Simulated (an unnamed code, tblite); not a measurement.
# CsAgCl2 with GFN2-xTB from a Python script

These are simulated results from tblite 0.8.0, not measurements. The cell began as a measured structure and was relaxed with r2SCAN in plane waves (unnamed code). All runs are without spin polarisation.

It is orthorhombic, Cmcm (No. 63); conventional cell a = 4.416 Å, b = 19.284 Å, c = 5.650 Å, 30.07 Å³ an atom. Cs is surrounded by 8 Cl at 3.50–3.69 Å; Ag is surrounded by 5 Cl at 2.53–2.86 Å; Cl is surrounded by 4 Ag at 2.63–2.86 Å and 2 Cs at 3.50 Å; Cl is surrounded by 1 Ag at 2.53 Å and 6 Cs at 3.60–3.69 Å.

tblite solves periodic systems at the zone centre alone, so the script builds a cluster of 2×1×2 conventional cells (64 atoms), which folds in a coarse mesh of k points.

run.py reads:

```python
import json
from ase import Atoms
from ase.build import make_supercell
from ase.units import Bohr, GPa, Hartree
from tblite.interface import Calculator

atoms = Atoms(['Cs', 'Cs', 'Ag', 'Ag', 'Cl', 'Cl', 'Cl', 'Cl'],
              cell=[[2.20815668, -9.64197071, 0.0], [2.20815668, 9.64197071, 0.0], [0.0, 0.0, 5.64971255]],
              scaled_positions=[[0.415783146, 0.584216854, 0.25], [0.584216854, 0.415783146, 0.75], [0.200619478, 0.799380522, 0.25], [0.799380522, 0.200619478, 0.75], [0.775122967, 0.224877033, 0.25], [0.224877033, 0.775122967, 0.75], [0.069186677, 0.930813323, 0.25], [0.930813323, 0.069186677, 0.75]],
              pbc=True)
cluster = make_supercell(atoms, [[2, 2, 0], [-1, 1, 0], [0, 0, 2]])
calc = Calculator('GFN2-xTB', cluster.numbers, cluster.positions / Bohr, lattice=cluster.cell[:] / Bohr, periodic=cluster.pbc)
calc.set('temperature', 0.02 / Hartree)
calc.set('max-iter', 150)
res = calc.singlepoint()
levels = res.get('orbital-energies') * Hartree
nv = round(res.get('orbital-occupations').sum() / 2)
cells = len(cluster) // len(atoms)
out = {'energy_per_cell': res.get('energy') * Hartree / cells, 'homo': levels[nv - 1], 'lumo': levels[nv],
       'stress': (-res.get('virial') * Hartree / cluster.get_volume() / GPa).tolist(), 'charges': res.get('charges')[:len(atoms)].tolist(), 'electrons': 2 * nv / cells}
json.dump(out, open('results.json', 'w'))
for key, value in out.items():
    print(key, value)
```

Command: `python run.py`.

The log:

```
------------------------------------------------------------
  cycle        total energy    energy error   density error
------------------------------------------------------------
      1     -213.5414459909  -2.1363683E+02   8.9768124E-01
      2     -214.5127390485  -9.7129306E-01   2.5183309E-01
      3     -215.0423264956  -5.2958745E-01   2.7572549E-01
      4     -215.1750532396  -1.3272674E-01   4.8473139E-02
      5     -214.5211217641   6.5393148E-01   1.2614255E+00
      6     -214.6206440846  -9.9522320E-02   1.1573731E+00
      7     -215.1989449347  -5.7830085E-01   7.9614515E-02
      8     -215.2105729353  -1.1628001E-02   1.3952027E-01
      9     -215.1818632126   2.8709723E-02   3.1007014E-01
     10     -215.2047908932  -2.2927681E-02   2.1470906E-01
     11     -215.1990985427   5.6923505E-03   2.1731218E-01
     12     -215.2060444225  -6.9458799E-03   1.6887541E-01
     13     -215.2100642344  -4.0198119E-03   1.2518144E-01
     14     -215.2131051710  -3.0409366E-03   8.1280774E-02
     15     -215.2152245281  -2.1193570E-03   3.2961306E-02
     16     -215.2157699913  -5.4546328E-04   3.8607457E-03
     17     -215.2157462278   2.3763522E-05   1.6349749E-02
     18     -215.2157149514   3.1276455E-05   1.7501875E-02
     19     -215.2158125296  -9.7578197E-05   4.4674021E-03
     20     -215.2158185351  -6.0055151E-06   5.1617427E-04
     21     -215.2158187455  -2.1038136E-07   1.1813135E-04
     22     -215.2158185071   2.3838876E-07   8.5013482E-04
     23     -215.2158184545   5.2601621E-08   9.1865698E-04
     24     -215.2158187476  -2.9312937E-07   3.2808074E-04
     25     -215.2158187764  -2.8833313E-08   3.4179206E-05
     26     -215.2158187717   4.6848641E-09   1.0229491E-04
     27     -215.2158187768  -5.0552558E-09   5.9235447E-05
     28     -215.2158187787  -1.9445281E-09   1.1527608E-05
------------------------------------------------------------

energy_per_cell -732.0400904173468
homo -9.673989624510117
lumo -8.826312985495575
stress [[-2.464397217304982, -1.8330671832205611e-13, 1.7899412173133938e-14], [-1.8354471455587647e-13, -3.3707060186909614, 2.5320581851682115e-06], [1.797757672682303e-14, 2.5320581853354442e-06, -3.2036886706937926]]
charges [0.6523393358316698, 0.6523313855926748, 0.10727915100197671, 0.10727113671575428, -0.26016362306002333, -0.2601625449041789, -0.49945090851001384, -0.4994504856633137]
electrons 52.0
```

The cycle table is in hartree for the whole cluster, and the lines after it are in eV (the energy for one cell). The printed stress is in GPa and positive in compression, and the pressure is its mean diagonal.

GFN2-xTB gives a gap of 0.85 eV. On the same cell, plane-wave PBE (unnamed code, 6×6×4 k points and the special points) gives a gap of 2.32 eV and r2SCAN a gap of 2.85 eV; on shared hosts these took about 36 and 82 core-seconds on the 8-atom cell. Spin-orbit coupling, left out in all these runs, can cut or reorder the gap by tenths of an eV, up to about 1 eV with Pb or Bi. xTB was fitted to molecules, so gaps, charges and pressures of solids can be far off, and the gap also depends on the size of the cluster.

The pressure on this cell is -3.0 GPa (positive in compression).

xTB was fitted mostly to molecules, and a small cluster samples few k points, so gaps, pressures and kinks along a curve can be far from a solid's.

Spin-orbit coupling is left out.
